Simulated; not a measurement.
**CuPd: a fit and a missing row**

CuPd, Pm-3m, a = 2.980 Å. The structure is a COD entry; whether it is the stable form wasn't checked. The program: r2SCAN, PAW, 500 eV, Γ-centred 14×14×14 mesh on 2 atoms, Gaussian smearing 0.10 eV; no spin polarisation. Symmetry fixes shape and atoms, so the cell is only scaled; pressure is positive in compression.

| V (Å³/atom) | P (GPa) |
| --- | --- |
| 12.436 | 12.58 |
| 12.833 | 5.69 |
| 13.230 | -0.02 |
| 13.627 | -4.74 |
| 14.023 | ? |

Q: Take V0 = 13.230 Å³/atom, count pressures from its P0 = -0.02 GPa, fit the third-order Birch–Murnaghan form to the other rows, and predict the missing pressure.

A: With the Eulerian strain f = ½[(V0/V)^(2/3) − 1] and y = (P − P0)/[3f(1 + 2f)^(5/2)], the form is the line y = B0 + 1.5 B0 (B0′ − 4) f. Rows (f, y): 0.02106, 179.9; 0.01026, 176.3; -0.00976, 169.3. Means f = 0.007187, y = 175.17; Σ(Δf)² = 0.0004891, ΣΔfΔy = 0.1686; the slope is their ratio. y = 172.7 + 344.7 f GPa, so B0 = 172.7 GPa and B0′ = 4 + 2 × (344.7)/(3 × 172.7) = 5.33. At V = 14.023, f = -0.01903, y = 166.14 and P = -8.63 GPa. The run gave -8.65 GPa, so the fit is 0.02 GPa too high, a small miss on the scale of the series. The form still works here, 33 % of the fitted range beyond its end.

Wall-clock times with 2 atoms in the input, where recorded: r2SCAN single point (4 runs), 10 to 11 s each on one thread (processor not recorded); r2SCAN cell relaxation, 54 s on one thread of Arm Neoverse N1. Each time covers all that its run computed. Some hosts were shared, so the times are rough. The program was a development build.
